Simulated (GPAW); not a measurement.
# Pd (P6_3/mmc) in GPAW: further runs

Aim: see how the results for Pd move with the level of theory and the settings. Levels: PBEsol+D3, PBEsol+D3(BJ). Tasks: relaxation of cell and atoms.

Program: GPAW 26.7.0. These are calculated values, not measurements. Logs are shortened: lines on timing, memory, paths and dates and some standing lists are left out, and cuts for length are marked. The log counts tension as positive stress, the text compression.

## (1) The crystal as given

It takes space group P6_3/mmc (No. 194, hexagonal). Conventional cell: a = 2.784 Å, b = 2.784 Å, c = 4.629 Å, α = 90.00°, β = 90.00°, γ = 120.00°. Around Pd (site symmetry -6m2) lie 12 Pd at 2.78 to 2.82 Å.

This isn't the form of Pd at room conditions, which is fcc.

## (2) Relaxation of cell and atoms, PBEsol+D3

File run.py:

```python
from ase import Atoms
from ase.calculators.mixing import SumCalculator
from ase.filters import FrechetCellFilter
from ase.io import write
from ase.optimize import BFGS
from dftd3.ase import DFTD3
from gpaw import GPAW, PW, setup_paths

setup_paths.insert(0, '.')

atoms = Atoms(['Pd', 'Pd'],
              cell=[[2.7836650458, 0.0, 0.0],
                    [-1.3918325229, 2.4107246453, 0.0],
                    [0.0, 0.0, 4.628893]],
              scaled_positions=[[0.3333333333, 0.6666666667, 0.25],
                                [0.6666666667, 0.3333333333, 0.75]],
              pbc=True)

calc = GPAW(mode=PW(600),
            xc='PBEsol',
            kpts={'size': (8, 8, 4), 'gamma': True},
            occupations={'name': 'fermi-dirac', 'width': 0.05},
            nbands=29,
            convergence={'density': 1e-05, 'forces': 0.0001},
            maxiter=150,
            txt='gpaw.txt')
atoms.calc = SumCalculator([calc, DFTD3(method='pbesol', damping='d3zero')])
opt = BFGS(FrechetCellFilter(atoms), trajectory='relax.traj', logfile='-')
done = opt.run(fmax=0.02, steps=60)
calc.write('gs.gpw')
write('result.traj', atoms)
print('Converged:', done)
print('Cell:', atoms.cell.cellpar().round(4))
print('Volume:', round(atoms.get_volume(), 4))
print(atoms.get_scaled_positions().round(5))
```

Potentials or basis: PAW data sets generated in the run's folder for this functional, pw.

Command:

```
$ gpaw-setup -f PBEsol Pd
$ OMP_NUM_THREADS=1 python run.py
```

gpaw.txt:

```text
__  _  _
 | _ |_)|_||  |
 |__||  | ||/\| - 26.7.0

Input parameters:
  mode=PW(ecut=600.0),
  convergence={'density': 1e-05, 'forces': 0.0001},
  kpts=MonkhorstPack(size=(8, 8, 4), gamma=True),
  maxiter=150,
  nbands=29,
  occupations=Occupations(name='fermi-dirac', width=0.05),
  xc=XC(name='PBEsol')

Diagonalizing LCAO Hamiltonian
Converting LCAO to pw mode

          Pd

        Pd

Atoms  # Å, Bohr magnetons
|   | symbol |         x |        y |        z |    initial magnetic moments |
|---|--------|-----------|----------|----------|-----------------------------|
| 0 |     Pd | -0.000000 | 1.607150 | 1.157223 | ( 0.0000,  0.0000,  0.0000) |
| 1 |     Pd |  1.391833 | 0.803575 | 3.471670 | ( 0.0000,  0.0000,  0.0000) |

Unit cell  # Å
| periodic |         x |        y |        z |  lengths |     angles |
|----------|-----------|----------|----------|----------|------------|
|      yes |  2.783665 | 0.000000 | 0.000000 | 2.783665 |  90.000000 |
|      yes | -1.391833 | 2.410725 | 0.000000 | 2.783665 |  90.000000 |
|      yes |  0.000000 | 0.000000 | 4.628893 | 4.628893 | 120.000000 |

Number of symmetries: 12
Symmetry operations  # r_c * U_cc + t_c -> r_c
|    | kind |            matrix            |
|----|------|------------------------------|
|  0 |  σ   |  1, 1, 0,  0,-1, 0,  0, 0, 1 |
|  1 |  S6  |  1, 1, 0, -1, 0, 0,  0, 0,-1 |
|  2 |  E   |  1, 0, 0,  0, 1, 0,  0, 0, 1 |
|  3 |  C2  |  1, 0, 0, -1,-1, 0,  0, 0,-1 |
|  4 |  C2  |  0, 1, 0,  1, 0, 0,  0, 0,-1 |
|  5 |  C3  |  0, 1, 0, -1,-1, 0,  0, 0, 1 |
|  6 |  S6  |  0,-1, 0,  1, 1, 0,  0, 0,-1 |
|  7 |  σ   |  0,-1, 0, -1, 0, 0,  0, 0, 1 |
|  8 |  σ   | -1, 0, 0,  1, 1, 0,  0, 0, 1 |
|  9 |  i   | -1, 0, 0,  0,-1, 0,  0, 0,-1 |
| 10 |  C3  | -1,-1, 0,  1, 0, 0,  0, 0, 1 |
| 11 |  C2  | -1,-1, 0,  0, 1, 0,  0, 0,-1 |

BZ-sampling:
  Number of BZ points: 256
  Number of IBZ points: 35

  Monkhorst-Pack size: [8, 8, 4]
  Monkhorst-Pack shift: [0.0625, 0.0625, 0.125]

K-points  # in reciprocal-cell coordinates
|     |                                coordinates |     weight |
|-----|--------------------------------------------|------------|
|   0 | (  0.00000000,   0.00000000,   0.00000000) | 0.00390625 |
|   1 | (  0.00000000,   0.00000000,   0.25000000) | 0.00781250 |
|   2 | (  0.00000000,   0.00000000,   0.50000000) | 0.00390625 |
|   3 | (  0.12500000,   0.00000000,  -0.25000000) | 0.02343750 |
|   4 | (  0.12500000,   0.00000000,   0.00000000) | 0.02343750 |
|   5 | (  0.12500000,   0.00000000,   0.25000000) | 0.02343750 |
|   6 | (  0.12500000,   0.00000000,   0.50000000) | 0.02343750 |
|   7 | (  0.25000000,  -0.12500000,   0.00000000) | 0.02343750 |
|   8 | (  0.25000000,  -0.12500000,   0.25000000) | 0.04687500 |
|   9 | (  0.25000000,  -0.12500000,   0.50000000) | 0.02343750 |
| ... |                                            |            |
[... 119 lines left out ...]
Fermi level: 8.539
Eigenvalues  # (at kpt = [0.000, 0.000, 0.000])
| band index |      eig [eV] | occ [0-2] |
|------------|---------------|-----------|
|          0 |       -41.251 |     2.000 |
|        ... |               |           |
|          9 |         5.980 |     2.000 |
|         10 |         5.980 |     2.000 |
|         11 |         6.309 |     2.000 |
|         12 |         6.309 |     2.000 |
|         13 |         6.968 |     2.000 |
|         14 |         6.968 |     2.000 |
[... 8 lines left out ...]
|         23 |        30.974 |     0.000 |
|         24 |        32.829 |     0.000 |
|        ... |               |           |
|         28 |        34.152 |     0.000 |

No gap
No difference between direct/indirect transitions

Stress tensor  # eV/Ang^3
|         x |        y |        z |
|-----------|----------|----------|
|  0.062707 | 0.000000 | 0.000000 |
| -0.000000 | 0.062707 | 0.000000 |
|  0.000000 | 0.000000 | 0.059130 |

Forces  # eV/Ang
|        x |       y |        z |
|----------|---------|----------|
| -0.00000 | 0.00000 |  0.00003 |  # Pd   0
|  0.00000 | 0.00000 | -0.00003 |  # Pd   1

Interpolating wave functions to new cell

          Pd

        Pd

Atoms  # Å, Bohr magnetons
|   | symbol |         x |        y |        z |    initial magnetic moments |
|---|--------|-----------|----------|----------|-----------------------------|
| 0 |     Pd | -0.000000 | 1.590132 | 1.145489 | ( 0.0000,  0.0000,  0.0000) |
| 1 |     Pd |  1.377095 | 0.795066 | 3.436464 | ( 0.0000,  0.0000,  0.0000) |

Unit cell  # Å
| periodic |         x |         y |        z |  lengths |     angles |
|----------|-----------|-----------|----------|----------|------------|
|      yes |  2.754190 | -0.000000 | 0.000000 | 2.754190 |  90.000000 |
|      yes | -1.377095 |  2.385198 | 0.000000 | 2.754190 |  90.000000 |
|      yes |  0.000000 |  0.000000 | 4.581953 | 4.581953 | 120.000000 |

Number of symmetries: 12
Symmetry operations  # r_c * U_cc + t_c -> r_c
|    | kind |            matrix            |
|----|------|------------------------------|
|  0 |  σ   |  1, 1, 0,  0,-1, 0,  0, 0, 1 |
|  1 |  S6  |  1, 1, 0, -1, 0, 0,  0, 0,-1 |
|  2 |  E   |  1, 0, 0,  0, 1, 0,  0, 0, 1 |
|  3 |  C2  |  1, 0, 0, -1,-1, 0,  0, 0,-1 |
|  4 |  C2  |  0, 1, 0,  1, 0, 0,  0, 0,-1 |
|  5 |  C3  |  0, 1, 0, -1,-1, 0,  0, 0, 1 |
|  6 |  S6  |  0,-1, 0,  1, 1, 0,  0, 0,-1 |
|  7 |  σ   |  0,-1, 0, -1, 0, 0,  0, 0, 1 |
|  8 |  σ   | -1, 0, 0,  1, 1, 0,  0, 0, 1 |
|  9 |  i   | -1, 0, 0,  0,-1, 0,  0, 0,-1 |
| 10 |  C3  | -1,-1, 0,  1, 0, 0,  0, 0, 1 |
| 11 |  C2  | -1,-1, 0,  0, 1, 0,  0, 0,-1 |

BZ-sampling:
  Number of BZ points: 256
  Number of IBZ points: 35

  Monkhorst-Pack size: [8, 8, 4]
  Monkhorst-Pack shift: [0.0625, 0.0625, 0.125]

K-points  # in reciprocal-cell coordinates
|     |                                coordinates |     weight |
|-----|--------------------------------------------|------------|
|   0 | (  0.00000000,   0.00000000,   0.00000000) | 0.00390625 |
|   1 | (  0.00000000,   0.00000000,   0.25000000) | 0.00781250 |
|   2 | (  0.00000000,   0.00000000,   0.50000000) | 0.00390625 |
|   3 | (  0.12500000,   0.00000000,  -0.25000000) | 0.02343750 |
|   4 | (  0.12500000,   0.00000000,   0.00000000) | 0.02343750 |
|   5 | (  0.12500000,   0.00000000,   0.25000000) | 0.02343750 |
|   6 | (  0.12500000,   0.00000000,   0.50000000) | 0.02343750 |
|   7 | (  0.25000000,  -0.12500000,   0.00000000) | 0.02343750 |
|   8 | (  0.25000000,  -0.12500000,   0.25000000) | 0.04687500 |
|   9 | (  0.25000000,  -0.12500000,   0.50000000) | 0.02343750 |
| ... |                                            |            |
[... 120 lines left out ...]
Fermi level: 9.041
Eigenvalues  # (at kpt = [0.000, 0.000, 0.000])
| band index |      eig [eV] | occ [0-2] |
|------------|---------------|-----------|
|          0 |       -40.861 |     2.000 |
|        ... |               |           |
|          9 |         6.347 |     2.000 |
|         10 |         6.347 |     2.000 |
|         11 |         6.694 |     2.000 |
|         12 |         6.694 |     2.000 |
|         13 |         7.390 |     2.000 |
|         14 |         7.390 |     2.000 |
[... 8 lines left out ...]
|         23 |        31.946 |     0.000 |
|         24 |        33.579 |     0.000 |
|        ... |               |           |
|         28 |        34.947 |     0.000 |

No gap
No difference between direct/indirect transitions

Stress tensor  # eV/Ang^3
|         x |        y |         z |
|-----------|----------|-----------|
|  0.031413 | 0.000000 | -0.000000 |
|  0.000000 | 0.031413 |  0.000000 |
| -0.000000 | 0.000000 |  0.028568 |

Forces  # eV/Ang
|       x |       y |        z |
|---------|---------|----------|
| 0.00000 | 0.00000 | -0.00004 |  # Pd   0
| 0.00000 | 0.00000 |  0.00004 |  # Pd   1

Interpolating wave functions to new cell

          Pd

        Pd

Atoms  # Å, Bohr magnetons
|   | symbol |         x |        y |        z |    initial magnetic moments |
|---|--------|-----------|----------|----------|-----------------------------|
| 0 |     Pd | -0.000000 | 1.554559 | 1.121241 | ( 0.0000,  0.0000,  0.0000) |
| 1 |     Pd |  1.346288 | 0.777280 | 3.363728 | ( 0.0000,  0.0000,  0.0000) |

Unit cell  # Å
| periodic |         x |         y |         z |  lengths |     angles |
|----------|-----------|-----------|-----------|----------|------------|
|      yes |  2.692576 | -0.000000 | -0.000000 | 2.692576 |  90.000000 |
|      yes | -1.346288 |  2.331839 |  0.000000 | 2.692576 |  90.000000 |
|      yes | -0.000000 |  0.000000 |  4.484969 | 4.484969 | 120.000000 |

Number of symmetries: 12
Symmetry operations  # r_c * U_cc + t_c -> r_c
|    | kind |            matrix            |
|----|------|------------------------------|
|  0 |  σ   |  1, 1, 0,  0,-1, 0,  0, 0, 1 |
|  1 |  S6  |  1, 1, 0, -1, 0, 0,  0, 0,-1 |
|  2 |  E   |  1, 0, 0,  0, 1, 0,  0, 0, 1 |
|  3 |  C2  |  1, 0, 0, -1,-1, 0,  0, 0,-1 |
|  4 |  C2  |  0, 1, 0,  1, 0, 0,  0, 0,-1 |
|  5 |  C3  |  0, 1, 0, -1,-1, 0,  0, 0, 1 |
|  6 |  S6  |  0,-1, 0,  1, 1, 0,  0, 0,-1 |
|  7 |  σ   |  0,-1, 0, -1, 0, 0,  0, 0, 1 |
|  8 |  σ   | -1, 0, 0,  1, 1, 0,  0, 0, 1 |
|  9 |  i   | -1, 0, 0,  0,-1, 0,  0, 0,-1 |
| 10 |  C3  | -1,-1, 0,  1, 0, 0,  0, 0, 1 |
| 11 |  C2  | -1,-1, 0,  0, 1, 0,  0, 0,-1 |
[... 317 lines left out ...]
xc functional:
  name: PBEsol with 2 nearest neighbor stencil

convergence criteria:
- Maximum integral of absolute [dens]ity change: 1e-05 electrons / valence electron
- Maximum change in the atomic [forces] across last 2 cycles: 0.0001 eV/Ang OR
Maximum error relative to the maximum force is below inf
- Maximum [total energy] change in last 3 cyles: 0.0005 eV / valence electron
- Maximum integral of absolute [eigenst]ate change: 4e-08 eV^2 / valence electron
maximum number of iterations: 150

SCF iterations
|iter     | |      energy | eigst |  dens |force |
|---------|-|-------------|-------|-------|------|
|iter:   1| |   -9.081520 | -1.84 |       |      |
|iter:   2| |   -9.078749 | -4.48 | -2.13 |      |
|iter:   3| |   -9.071134c| -3.68 | -2.19 |      |
|iter:   4| |   -9.071297c| -5.26 | -3.03 |      |
|iter:   5| |   -9.071421c| -5.15 | -3.28 |      |
|iter:   6| |   -9.071422c| -7.93c| -4.31 |      |
|iter:   7| |   -9.071423c| -8.09c| -4.56 |      |
|iter:   8| |   -9.071423c| -8.93c| -6.10c|      |
|iter:   9| |   -9.071423c|-10.06c| -6.64c|-4.03c|

Converged in 9 steps
Energy contributions relative to reference atoms: (reference = -274321.200371)

Energy contributions:
  Kinetic:          -4.122197
  Coulomb:          -4.407496
  Zero:             -0.305373
  External:          0.000000
  Xc:               -0.217823
  Entropy:          -0.037067
  Spinorbit:         0.000000
  ----------------------------
  Free energy:      -9.089956
  Extrapolated:     -9.071423

dipole moment: (-0.000000, -0.000001, -0.000001)  # |e|*Ang

Fermi level: 9.965
Eigenvalues  # (at kpt = [0.000, 0.000, 0.000])
| band index |      eig [eV] | occ [0-2] |
|------------|---------------|-----------|
|          0 |       -40.145 |     2.000 |
|        ... |               |           |
|          9 |         7.019 |     2.000 |
|         10 |         7.019 |     2.000 |
|         11 |         7.399 |     2.000 |
|         12 |         7.399 |     2.000 |
|         13 |         8.166 |     2.000 |
|         14 |         8.166 |     2.000 |
[... 8 lines left out ...]
|         23 |        33.720 |     0.000 |
|         24 |        34.935 |     0.000 |
|        ... |               |           |
|         28 |        36.383 |     0.000 |
[... 199 lines left out ...]
|         12 |         7.412 |     2.000 |
|         13 |         8.182 |     2.000 |
|         14 |         8.182 |     2.000 |
[... 8 lines left out ...]
|         23 |        33.758 |     0.000 |
|         24 |        34.962 |     0.000 |
|        ... |               |           |
|         28 |        36.412 |     0.000 |

No gap
No difference between direct/indirect transitions

Stress tensor  # eV/Ang^3
|         x |         y |         z |
|-----------|-----------|-----------|
| -0.040918 | -0.000000 | -0.000000 |
| -0.000000 | -0.040918 | -0.000000 |
| -0.000000 | -0.000000 | -0.041189 |

Forces  # eV/Ang
|        x |        y |        z |
|----------|----------|----------|
|  0.00000 |  0.00000 | -0.00000 |  # Pd   0
| -0.00000 | -0.00000 |  0.00000 |  # Pd   1

# Writing to gs.gpw (mode='')
```

Wall time 81 s (1 thread of Arm Neoverse V1, shared host); peak memory 0.24 GiB.

Results:

- Free energy: -10.0626 eV
- Relaxed volume: 14.23 Å³/atom
- Relaxed cell: a = 2.702 Å, b = 2.702 Å, c = 4.501 Å, α = 90.00°, β = 90.00°, γ = 120.00°
- Space group after relaxing (to 0.05 Å): P6_3/mmc (No. 194)
- Energy gained by relaxing: 69.4 meV/atom
- Ionic steps: 5
- Pressure after relaxing: 0.0 GPa
- Band gap on the k mesh: none (metal or under the smearing width)
- Dispersion energy per atom: -0.487 eV

The path:
| step | energy change (eV) | largest force (eV/Å) | pressure (GPa) | volume (Å³) |
| --- | --- | --- | --- | --- |
| 1 | 0.0000 | 0.0000 | -15.16 | 31.06 |
| 2 | -0.0790 | 0.0000 | -10.62 | 30.10 |
| 3 | -0.1368 | 0.0000 | 2.37 | 28.16 |
| 4 | -0.1387 | 0.0000 | -0.24 | 28.49 |
| 5 | -0.1387 | 0.0000 | -0.01 | 28.46 |

Final structure:
```
CELL_PARAMETERS angstrom
2.70175 0.00000 0.00000
-1.35087 2.33978 0.00000
0.00000 0.00000 4.50136
ATOMIC_POSITIONS crystal
Pd 0.33333 0.66667 0.25000
Pd 0.66667 0.33333 0.75000
```

Levels at points of the mesh, in eV from the Fermi level:
| k point | band 14 | band 15 | band 16 | band 17 | band 18 | band 19 |
| --- | --- | --- | --- | --- | --- | --- |
| (0.00, 0.00, 0.00) | -1.80 | -1.80 | -0.27 | -0.27 | 0.62 | 7.24 |
| (0.00, 0.00, 0.50) | -2.99 | -0.76 | -0.76 | -0.76 | -0.76 | 14.44 |
| (0.50, 0.50, 0.00) | 0.01 | 0.03 | 0.21 | 2.61 | 4.66 | 9.93 |
| (0.50, 0.50, 0.50) | -0.54 | 0.13 | 0.13 | 2.55 | 2.55 | 8.53 |

Caveat: the real-space grid changes only in steps as the cell moves; pairwise dispersion overbinds metals, which lowers pressure and volume.

## (3) Relaxation of cell and atoms, PBEsol+D3(BJ)

run.py: that of step 2 with these lines changed.

```diff
@@ -26,3 +26,3 @@
             txt='gpaw.txt')
-atoms.calc = SumCalculator([calc, DFTD3(method='pbesol', damping='d3zero')])
+atoms.calc = SumCalculator([calc, DFTD3(method='pbesol', damping='d3bj')])
 opt = BFGS(FrechetCellFilter(atoms), trajectory='relax.traj', logfile='-')
```

Potentials or basis: PAW data sets generated in the run's folder for this functional, pw.

Command:

```
$ gpaw-setup -f PBEsol Pd
$ OMP_NUM_THREADS=1 python run.py
```

Run time: 79 s. Hardware: 1 thread of Arm Neoverse V1, shared host; peak memory 0.24 GiB.

The run converged. Its results:

* Free energy: -10.3778 eV
* Relaxed volume: 14.18 Å³/atom
* Relaxed cell: a = 2.699 Å, b = 2.699 Å, c = 4.494 Å, α = 90.00°, β = 90.00°, γ = 120.00°
* Space group after relaxing (to 0.05 Å): P6_3/mmc (No. 194)
* Energy gained by relaxing: 76.1 meV/atom
* Ionic steps: 5
* Pressure after relaxing: 0.0 GPa
* Band gap on the k mesh: none (metal or under the smearing width)
* Dispersion energy per atom: -0.647 eV

Stress tensor (GPa, compression positive):
```
-0.05  0.00  0.00
 0.00 -0.05  0.00
 0.00  0.00  0.08
```

Step by step:
```
step  energy change (eV)  largest force (eV/Å)  pressure (GPa)  volume (Å³)
   1              0.0000                0.0000          -16.04        31.06
   2             -0.0880                0.0000          -11.16        30.05
   3             -0.1502                0.0000            2.51        28.05
   4             -0.1522                0.0000           -0.25        28.39
   5             -0.1522                0.0000            0.00        28.36
```

Final structure:
```cif
data_structure
_symmetry_space_group_name_H-M 'P 1'
_symmetry_Int_Tables_number 1
_cell_length_a 2.6992
_cell_length_b 2.6992
_cell_length_c 4.4944
_cell_angle_alpha 90.000
_cell_angle_beta 90.000
_cell_angle_gamma 120.000
_cell_volume 28.36
loop_
_atom_site_label
_atom_site_type_symbol
_atom_site_fract_x
_atom_site_fract_y
_atom_site_fract_z
_atom_site_occupancy
Pd1 Pd 0.33333 0.66667 0.25000 1
Pd2 Pd 0.66667 0.33333 0.75000 1
```

Levels at points of the mesh, in eV from the Fermi level:
```tsv
k point	band 14	band 15	band 16	band 17	band 18	band 19
(0.00, 0.00, 0.00)	-1.81	-1.81	-0.27	-0.27	0.62	7.27
(0.00, 0.00, 0.50)	-3.01	-0.76	-0.76	-0.76	-0.76	14.48
(0.50, 0.50, 0.00)	0.00	0.03	0.21	2.61	4.67	9.96
(0.50, 0.50, 0.50)	-0.55	0.13	0.13	2.55	2.55	8.56
```

Caveat: the real-space grid changes only in steps as the cell moves; pairwise dispersion overbinds metals, which lowers pressure and volume.
